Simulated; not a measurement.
**HfTe2: relaxation of cell and atoms with PBEsol**

Crystal: HfTe2.

```
Hf Te
1.0
     3.99240    0.00000    0.00000
    -1.99620    3.45752    0.00000
     0.00000    0.00000    7.03236
Hf Te
1 2
Direct
  0.00000 0.00000 0.00000
  0.66667 0.33333 0.75270
  0.33333 0.66667 0.24730
```

The cell is a database's computed one.

```yaml
Program: an electronic-structure code
Task: relaxation of cell and atoms
Functional: PBEsol
Potentials_or_basis: all-electron LAPW, scalar-relativistic
Basis_error_allowed: 0.002 eV/atom
k_mesh: 8 × 8 × 4
Occupations: fermi-dirac, width 0.05 eV
Spin: no spin polarisation
Target_pressure: 5 GPa
```

```
Relaxed volume                                         : 25.55 Å³/atom
Relaxed cell                                           : a = 3.741 Å, b = 3.741 Å, c = 6.325 Å, α = 90.00°, β = 90.00°, γ = 120.00°
Space group after relaxing (to 0.05 Å)                 : P-3m1 (No. 164)
Energy change on relaxing (the enthalpy is what falls) : +17.5 meV/atom
Ionic steps                                            : 7
Pressure after relaxing                                : 5.0 GPa
Largest force after relaxing                           : 0.005 eV/Å
```

Forces on the atoms (eV/Å):
```
Hf   0.000  0.000  0.000
Te   0.000  0.000  0.005
Te   0.000  0.000 -0.005
```

The path:
```
step  energy change (eV)  largest force (eV/Å)  volume (Å³)
   1              0.0000                0.0079        97.07
   2             -0.0159                0.5745        84.43
   3              0.0529                0.0917        76.85
   4              0.0801                0.0006        75.84
   5              0.0491                0.0267        76.77
   6              0.0527                0.0048        76.65
   7              0.0526                0.0048        76.65
```

Final structure:
```
CELL_PARAMETERS angstrom
3.74083 0.00000 0.00000
-1.87042 3.23966 0.00000
0.00000 0.00000 6.32451
ATOMIC_POSITIONS crystal
Hf 0.00000 0.00000 0.00000
Te 0.66667 0.33333 0.71342
Te 0.33333 0.66667 0.28658
```

Run time: 2.4 min on 2 threads of Intel(R) Xeon(R) Processor @ 2.50GHz (Skylake/Cascade Lake), on a shared host, peak memory 0.55 GiB.

Caveat: the volume moved by over 15 %; this functional lacks dispersion, which binds the layers, so the pressure and a relaxed spacing across them are unreliable. Spin-orbit coupling is left out, which matters for the levels of Hf, Te.
